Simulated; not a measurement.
## ¹⁴N nuclear quadrupole resonance in SrH4N2

Cell: a COD entry, its atoms then relaxed with PBE in this cell.

Space group I4_1/amd:1 (No. 141); a = 5.4510, c = 10.9100 Å.

| site | Wyckoff | site symmetry | x | y | z |
| --- | --- | --- | --- | --- | --- |
| Sr | 4a | -4m2 | 0.0000 | 0.0000 | 0.0000 |
| H | 16h | .m. | 0.0000 | 0.1484 | 0.7028 |
| N | 8e | 2mm. | 0.0000 | 0.0000 | 0.2388 |

One atom of each set is listed; the run and its k-mesh use a cell of 14 atoms with edges of 6.68, 6.68, 6.68 Å.

Computed with an electronic-structure code: DFT, PBE, plane waves and PAW, scalar-relativistic, 420 eV cutoff, Γ-centred 7×7×7 k-points, Fermi–Dirac smearing 0.02 eV.

¹⁴N: I = 1, Q = 20.44 mb (year-2017 value). Static lattice, zero field.

Question: The simulated lines lie at 1.48, 2.00, 3.48 MHz. What are |C_Q|, η and |V_zz| at N?

Answer: For I = 1 the lines are ν± = (3/4)|C_Q|(1 ± η/3) and ν₀ = |C_Q|η/2. Here |C_Q| = 3.66 MHz, η = 0.81 and |V_zz| = 7.40 × 10²¹ V/m². The calculation gives V_zz negative; the lines don't show the sign. The site has 2 H at 1.03 Å, angle 104°; also 3 Sr at 2.61–2.73 Å.

Time and hardware: the run behind this (14 atoms in its input) took 60 s on one thread of Arm Neoverse V2. The command was `dft run input.yaml --threads 1 --pin off --max-ram 2560MiB --backend cpu --events-out ev --progress --plain --runs-dir out`. The host was shared with other jobs. The program was a development build.
